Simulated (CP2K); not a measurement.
**Si2Ni under changes of volume**

One of the cells (13.166 Å³/atom); the others are scaled copies at fixed shape and fractional positions:

```xyz
3
Lattice="3.8226 0.0000 0.0000 1.9113 3.3105 0.0000 1.9113 1.1035 3.1212" Properties=species:S:1:pos:R:3 pbc="T T T"
Ni    0.0000    0.0000    0.0000
Si    5.7339    3.3105    2.3409
Si    1.9113    1.1035    0.7803
```

```yaml
Program: CP2K 2026.2
Functional: PBEsol
Potentials_or_basis: GTH_POTENTIALS Ni GTH-PBE-q18; POTENTIAL_UZH Si GTH-PBE-q4; TZVP-MOLOPT-SR-GTH, TZVP-MOLOPT-PBE-GTH basis
Density_cutoff: 8163 eV
k_mesh: 9 × 9 × 9
Occupations: fermi-dirac, width 0.05 eV
Spin: collinear spin, ferromagnetic start
Starting_moments: "[1.0, 0.0, 0.0] μB"
```

```csv
volume (Å³/atom),energy over the lowest point (meV/atom),pressure (GPa)
12.376,?,?
12.639,12.46,7.2
12.902,3.45,3.7
13.166,0.00,0.4
13.429,1.62,-2.5
13.692,7.90,-5.2
13.956,18.43,-7.7
```

Question: What does the run at 12.376 Å³/atom give?

Answer: Energy over the lowest point 27.57 meV/atom; pressure 11.2 GPa.

Worked out: A Birch-Murnaghan fit of order 3 (a polynomial in V^(-2/3)) to the other rows has its minimum at 13.21 Å³/atom with B0 = V·E''(V) = 153 GPa and B' = 3.6. It gives 27.56 meV/atom at 12.376 Å³/atom, against the run's 27.57, and -dE/dV = 11.2 GPa, against 11.2.

Energies are extrapolated to zero smearing.

Caveats: the potentials were made for another functional, which shifts forces and pressure; the basis of atomic orbitals isn't converged, which shifts pressures, moduli and gaps.

Timing: 7 timed runs behind this (PBEsol single point; inputs of 3 atoms) took 1.9 to 2.8 min of wall time each (median 2.1 min), on one thread of Arm Neoverse V1. Launch command: `OMP_NUM_THREADS=1 cp2k.psmp -i si2ni_eos.inp -o si2ni_eos.out`. The hosts were shared with other jobs, which can slow a run.
